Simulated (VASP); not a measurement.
Set up this calculation in VASP 6.6.1, as the native input.

| Quantity | Value |
| --- | --- |
| Task | relaxation of cell and atoms |
| Functional | rev-vdW-DF2 |
| Potentials or basis | VASP PAW PBE potentials, release 64 (As, Ga_d) |
| Cutoff | 600 eV |
| k mesh | 8 × 8 × 4 |
| Occupations | fermi-dirac, width 0.05 eV |
| Spin | no spin polarisation |
| Further INCAR settings | ALGO = Fast; EDIFF = 1e-06; IBRION = 2; EDIFFG = -0.02; NSW = 40; ISIF = 3 |

The structure of GaAs lies in POSCAR:

```
GaAs
1.0
    3.9935904432      0.0000000000      0.0000000000
   -1.9967952216      3.4585507761      0.0000000000
    0.0000000000      0.0000000000      6.5861091900
As Ga
2 2
Direct
    0.6666666667      0.3333333333      0.8740159000
    0.3333333333      0.6666666667      0.3740159000
    0.6666666667      0.3333333333      0.4999841000
    0.3333333333      0.6666666667      0.9999841000
```

Measurements of this composition are mostly on another form, of space group No. 216.

The input as run:

INCAR

```
  PREC = Accurate
  ENCUT = 600
  EDIFF = 1E-6
  ISMEAR = -1
  SIGMA = 0.05
  LREAL = False
  LASPH = True
  NELM = 60
  ALGO = Fast
  ISIF = 3
  LWAVE = False
  LCHARG = False
  GGA = MK
  LUSE_VDW = True
  AGGAC = 0.0
  PARAM1 = 0.1234
  PARAM2 = 0.711357
  ZAB_VDW = -1.8867
  IBRION = 2
  NSW = 40
  EDIFFG = -0.02
```

KPOINTS

```
Automatic mesh
0
Gamma
  8 8 4
```

Potentials or basis: VASP PAW PBE potentials, release 64 (As, Ga_d).

The run is started by

```console
$ cat potpaw_PBE.64/As/POTCAR potpaw_PBE.64/Ga_d/POTCAR > POTCAR
$ mpirun -np 1 vasp_std > vasp.out
```

It gave:

```yaml
Relaxed_volume: 23.32 Å³/atom
Relaxed_cell: a = 4.027 Å, b = 4.027 Å, c = 6.642 Å, α = 90.00°, β = 90.00°, γ = 120.00°
Space_group_after_relaxing_to_0.05_Å: P6_3mc (No. 186)
Energy_gained_by_relaxing: 3.1 meV/atom
Ionic_steps: 3
Pressure_after_relaxing: 0.0 GPa
Largest_force_after_relaxing: 0.006 eV/Å
Band_gap_on_the_k_mesh: 0.16 eV, direct
```

Caveat: the PAW data sets were made with another functional, which shifts forces and pressure a little.

It took 4.8 min on 1 thread of Intel(R) Xeon(R) Platinum 8559C (Emerald Rapids), with other jobs on the host, peak memory 0.56 GiB.
